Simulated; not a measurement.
Input, command and steps of a relaxation.

```yaml
crystal:
  lattice:
    - [5.2689738918, 0.0, 0.0]
    - [0.0, 5.2689738918, 0.0]
    - [0.0, 0.0, 3.8701147112]
  atoms:
    - { symbol: W, position: [0.5, 0.0, 0.9382614024] }
    - { symbol: W, position: [0.0, 0.5, 0.0617385976] }
    - { symbol: O, position: [0.25, 0.75, 0.0] }
    - { symbol: O, position: [0.75, 0.75, 0.0] }
    - { symbol: O, position: [0.75, 0.25, 0.0] }
    - { symbol: O, position: [0.25, 0.25, 0.0] }
    - { symbol: O, position: [0.5, 0.0, 0.4866553554] }
    - { symbol: O, position: [0.0, 0.5, 0.5133446446] }
basis:
  ecutwfc: 420
kpoints:
  mp_grid: { grid: [6, 6, 8] }
hamiltonian:
  xc: pbe
  hubbard: { sites: [{ species: W, l: d, u_eff: 6.2 }] }
scf:
  occupations: { method: gaussian, width: 0.02 }
output:
  forces: true
  stress: true
  eigenvalues: true
relax:
  adjacent_minimum: "off"
  f_tol: 0.01
  max_steps: 30
  cell: { stress_tol: 0.1, fix: [volume] }
```

```bash
dft run input.yaml --threads 2 --pin off --max-ram 5120MiB --backend cpu --events-out ev --progress --plain --runs-dir out
```

Method: DFT PBE+U, scalar-relativistic, plane waves, PAW.

The volume is held at 0.94 times that of the relaxed cell.

Of 6 frames 5 are shown, positions in Å and forces in eV/Å; the SCF threshold varies from step to step. Steps run on the plane waves of an earlier cell, with a Pulay correction in the pressure. The basis is chosen afresh for the last frame, the zero of the energies, and at times for earlier ones too; energy and pressure step there, also at an unchanged geometry.

```xyz
8
Lattice="5.2690 0.0000 0.0000 0.0000 5.2690 0.0000 0.0000 0.0000 3.8701" Properties=species:S:1:pos:R:3:forces:R:3 pbc="T T T" step=1 free_energy_over_end_meV_per_atom=2.31 pressure_GPa=13.30
W     2.6345    0.0000    3.6312    0.0000    0.0000    0.3344
W     0.0000    2.6345    0.2389    0.0000    0.0000   -0.3344
O     1.3172    3.9517    0.0000    0.0000    0.0000    0.0000
O     3.9517    3.9517    0.0000    0.0000    0.0000    0.0000
O     3.9517    1.3172    0.0000    0.0000    0.0000    0.0000
O     1.3172    1.3172    0.0000    0.0000    0.0000    0.0000
O     2.6345    0.0000    1.8834    0.0000    0.0000   -0.6963
O     0.0000    2.6345    1.9867    0.0000    0.0000    0.6963
8
Lattice="5.2741 0.0000 0.0000 0.0000 5.2741 0.0000 0.0000 0.0000 3.8626" Properties=species:S:1:pos:R:3:forces:R:3 pbc="T T T" step=2 free_energy_over_end_meV_per_atom=0.39 pressure_GPa=11.84
W     2.6371    0.0000    3.6055    0.0000    0.0000    0.2304
W     0.0000    2.6371    0.2571    0.0000    0.0000   -0.2304
O     1.3185    3.9556    0.0000    0.0000    0.0000    0.0000
O     3.9556    3.9556    0.0000    0.0000    0.0000    0.0000
O     3.9556    1.3185    0.0000    0.0000    0.0000    0.0000
O     1.3185    1.3185    0.0000    0.0000    0.0000    0.0000
O     2.6371    0.0000    1.8492    0.0000    0.0000   -0.1578
O     0.0000    2.6371    2.0134    0.0000    0.0000    0.1578
8
Lattice="5.2741 0.0000 0.0000 0.0000 5.2741 0.0000 0.0000 0.0000 3.8625" Properties=species:S:1:pos:R:3:forces:R:3 pbc="T T T" step=3 free_energy_over_end_meV_per_atom=0.24 pressure_GPa=11.77
W     2.6371    0.0000    3.6089    0.0000    0.0000    0.1322
W     0.0000    2.6371    0.2536    0.0000    0.0000   -0.1322
O     1.3185    3.9556    0.0000    0.0000    0.0000    0.0000
O     3.9556    3.9556    0.0000    0.0000    0.0000    0.0000
O     3.9556    1.3185    0.0000    0.0000    0.0000    0.0000
O     1.3185    1.3185    0.0000    0.0000    0.0000    0.0000
O     2.6371    0.0000    1.8496    0.0000    0.0000   -0.0791
O     0.0000    2.6371    2.0130    0.0000    0.0000    0.0791
8
Lattice="5.2785 0.0000 0.0000 0.0000 5.2785 0.0000 0.0000 0.0000 3.8561" Properties=species:S:1:pos:R:3:forces:R:3 pbc="T T T" step=4 free_energy_over_end_meV_per_atom=0.04 pressure_GPa=11.66
W     2.6393    0.0000    3.6132    0.0000    0.0000    0.0106
W     0.0000    2.6393    0.2429    0.0000    0.0000   -0.0106
O     1.3196    3.9589    0.0000    0.0000    0.0000    0.0000
O     3.9589    3.9589    0.0000    0.0000    0.0000    0.0000
O     3.9589    1.3196    0.0000    0.0000    0.0000    0.0000
O     1.3196    1.3196    0.0000    0.0000    0.0000    0.0000
O     2.6393    0.0000    1.8489    0.0000    0.0000    0.0067
O     0.0000    2.6393    2.0072    0.0000    0.0000   -0.0067
8
Lattice="5.2822 0.0000 0.0000 0.0000 5.2822 0.0000 0.0000 0.0000 3.8507" Properties=species:S:1:pos:R:3:forces:R:3 pbc="T T T" step=6 free_energy_over_end_meV_per_atom=0.00 pressure_GPa=11.65
W     2.6411    0.0000    3.6141    0.0000    0.0000   -0.0029
W     0.0000    2.6411    0.2366    0.0000    0.0000    0.0029
O     1.3206    3.9617    0.0000    0.0000    0.0000    0.0000
O     3.9617    3.9617    0.0000    0.0000    0.0000    0.0000
O     3.9617    1.3206    0.0000    0.0000    0.0000    0.0000
O     1.3206    1.3206    0.0000    0.0000    0.0000    0.0000
O     2.6411    0.0000    1.8485    0.0000    0.0000    0.0020
O     0.0000    2.6411    2.0022    0.0000    0.0000   -0.0020
```

Time: 35 s on 2 threads of Arm Neoverse V2 (shared host), peak memory 0.59 GiB.

Spin–orbit coupling is left out, which can shift energies with elements as heavy as these.